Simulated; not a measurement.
AlBO3 (R-3c): zone-centre phonons and dielectric response

Perturbation theory with PBEsol in a plane-wave code on the PBEsol cell, ground state and force constants on a 6×6×6 mesh. The values are computed, spin-unpolarised, and not measurements.

The symmetry is R-3c (No. 167, trigonal); conventional cell a = 4.475 Å, c = 13.738 Å, 7.94 Å³ an atom. Around Al lie 6 O at 1.93 Å; around B lie 3 O at 1.38 Å; around O lie 1 B at 1.38 Å and 2 Al at 1.93 Å.

```
Al B O
1.0
     2.23765    1.29191    4.57945
    -2.23765    1.29191    4.57945
     0.00000   -2.58381    4.57945
Al B O
2 2 6
Direct
  0.50000 0.50000 0.50000
  0.00000 0.00000 0.00000
  0.75000 0.75000 0.75000
  0.25000 0.25000 0.25000
  0.75000 0.44125 0.05875
  0.44125 0.05875 0.75000
  0.94125 0.25000 0.55875
  0.25000 0.55875 0.94125
  0.55875 0.94125 0.25000
  0.05875 0.75000 0.44125
```

Optical modes without the longitudinal term:
```csv
ω (cm⁻¹),degeneracy,"IR intensity, summed over the level ((D/Å)²/amu)"
312,2,0.00
320,2,5.47
352,1,17.61
395,2,0.09
429,1,0.00
434,2,0.00
467,2,56.22
487,1,1.79
493,1,0.00
520,1,0.00
662,1,23.40
666,2,0.00
700,2,7.48
722,1,0.00
914,1,0.00
939,1,0.00
1243,2,102.46
1250,2,0.00
```

The zone-centre optical frequencies run from 312 to 1250 cm⁻¹, none imaginary (the rest of the zone wasn't tested). With the long-range field the highest mode reaches 1425 cm⁻¹. Of the real levels 8 are infrared active, the strongest at 1243 cm⁻¹.

The electronic dielectric tensor ε∞ is 3.35 along x and y, 3.06 along z. With the ions relaxed, ε⁰ is 8.6 along x and y, 8.5 along z. Born charges, averaged over directions: Al +3.18, B +2.27, O -1.82 e.

For comparison, on the r2SCAN cell the mean ε∞ is 3.04 with r2SCAN (ground state on 6×6×6; least gap 6.85 eV).

Timing: 7 timed runs behind this needed 8.8 s to 2.7 min of wall time each (median 34 s), on 4 threads of Intel Xeon at 2.5 GHz (Skylake/Cascade Lake). Of these: PBE band structure (10 atoms), 8.8 s; r2SCAN single point (10 atoms), 16 s; PBEsol relaxation (10 atoms), 21 s; PBE relaxation (10 atoms), 34 s; r2SCAN relaxation (10 atoms), 55 s; PBEsol phonon run, 2.7 min. Each time covers all that its run computed. The hosts were shared, and the program was a development build.
